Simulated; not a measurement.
RbSn2P3O12 — Rb-85 NMR of the central transition

Cell: a refined structure from the COD.

Space group R-3:H (No. 148); a = 8.3400, c = 24.0070 Å, γ = 120.00°.

```
site  Wyckoff  site symmetry       x       y       z
 Rb1       3b            -3.  0.0000  0.0000  0.5000
 Rb2       3a            -3.  0.0000  0.0000  0.0000
 Sn3       6c             3.  0.0000  0.0000  0.6496
 Sn5       6c             3.  0.0000  0.0000  0.1553
   P      18f              1  0.0447  0.6652  0.4172
 O13      18f              1  0.8839  0.4796  0.4366
 O19      18f              1  0.7830  0.9595  0.6968
 O25      18f              1  0.9750  0.7997  0.4039
 O31      18f              1  0.1915  0.7540  0.4632
```

One atom of each set is listed; the run and its k-mesh use a cell of 36 atoms with edges of 9.34, 9.34, 9.34 Å.

All values are calculated (DFT, PBE, plane waves and PAW, scalar-relativistic, 420 eV cutoff, Γ-centred 4×4×4 k-points, Fermi–Dirac smearing 0.02 eV), not measured.

Rb-85 has I = 5/2 and Q = 276.0 mb (Pyykkö 2018); at 18.8 T its Larmor frequency is ν₀ = 77.6 MHz. Only the quadrupole interaction is simulated: positions count from each site's isotropic chemical shift, and shift anisotropy, dipolar and J coupling are left out.

Q: Give C_Q, η, the quadrupolar product P_Q = |C_Q|(1 + η²/3)^½, the second-order isotropic shift and the breadth of the pattern (static powder) for each Rb site.

A: 

| site | first shell | C_Q (MHz) | η | P_Q (MHz) | δ_QIS (ppm) | breadth (kHz) |
| --- | --- | --- | --- | --- | --- | --- |
| Rb1 | 12 O at 2.79–3.29 Å | -52.4 | 0.00 | 52.4 | -2739 | 1107 |
| Rb2 | 6 O at 2.95 Å; also 6 O at 3.38 Å | -37.8 | 0.00 | 37.8 | -1427 | 576 |

δ_QIS = −(ν_Q²/30ν₀²)[I(I+1) − 3/4](1 + η²/3) × 10⁶ ppm with ν_Q = 3|C_Q|/[2I(2I−1)]; it falls as 1/B₀² in ppm, and the breadth as 1/B₀ in kHz.

An axis of threefold or higher order runs through Rb1 and Rb2, so V_zz lies along it and η is zero.

The calculated pressure of 7 GPa (PBE) comes partly from the unrelaxed atoms: it is 2.9 GPa once they are relaxed in the same cell. The largest force is 0.6 eV/Å, so the atoms aren't at the calculated equilibrium and relaxing them would move these values. Without spin–orbit coupling (the program notes it for Rb) the gradients can shift by some per cent, and by up to a factor of two, as the program warns.

Hardware: 1 thread of Arm Neoverse V1 (aarch64; 8 cores open to the job, memory cap 3.0 GiB, no GPU), a shared host with a load of 0.2 a core. Wall time 3 min, CPU time 3 min, peak memory 1.3 GiB.
